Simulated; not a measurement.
**HgPt: one input, then a changed one**

The cell is the one relaxed in the Materials Project (mp-623), not relaxed further here; entries there can be hypothetical.

First run: DFT, r2SCAN, PAW with the program's default frozen-core files, scalar-relativistic.

Command: `dft run input.yaml --threads 1 --pin off --max-ram 2048MiB --backend cpu --events-out ev --progress --plain --runs-dir out` The run took 34 s on 1 thread of Arm Neoverse N1 (shared host), peak memory 0.49 GiB.

```yaml
crystal:
  lattice:
    - [3.023661, 0.0, 0.0]
    - [0.0, 3.023661, 0.0]
    - [0.0, 0.0, 3.98766]
  atoms:
    - { symbol: Hg, position: [0.0, 0.0, 0.0] }
    - { symbol: Pt, position: [0.5, 0.5, 0.5] }
kpoints:
  mp_grid: { grid: [12, 12, 9] }
  band_path:
    path:
      - [0.0, 0.0, 0.0]
      - [0.0, 0.5, 0.0]
      - [0.5, 0.5, 0.0]
      - [0.0, 0.0, 0.0]
      - [0.0, 0.0, 0.5]
      - [0.0, 0.5, 0.5]
      - [0.5, 0.5, 0.5]
      - [0.0, 0.0, 0.5]
      - [0.0, 0.5, 0.0]
    npoints: 5
scf:
  occupations: { method: fermi_dirac, width: 0.05 }
hamiltonian:
  xc: r2scan
  pseudopotentials: { kind: paw }
output:
  forces: true
  stress: true
  eigenvalues: true
  efg: { contact_densities: true }
```

Result: converged; pressure -5.26 GPa; no gap on the k mesh; 7 SCF iterations.

Spin–orbit coupling is left out, though it moves levels of the heavy atoms by tenths of an eV or more.

A second run of a changed input logged this at its end:

```
Error: YAML parse error: `scf.occupations.method` is required: fixed only where the cell keeps a band gap throughout the run, explicit beside scf.occupations.values (under evaluate: without them), else a smearing such as fermi_dirac (scf.occupations.width is optional; its entry in the input reference gives the default)
```

What was wrong with the input?

No occupation method, by this change (others could give a like log):
```diff
@@ -22,5 +22,5 @@
     npoints: 5
 scf:
-  occupations: { method: fermi_dirac, width: 0.05 }
+  max_iter: 50
 hamiltonian:
   xc: r2scan
```
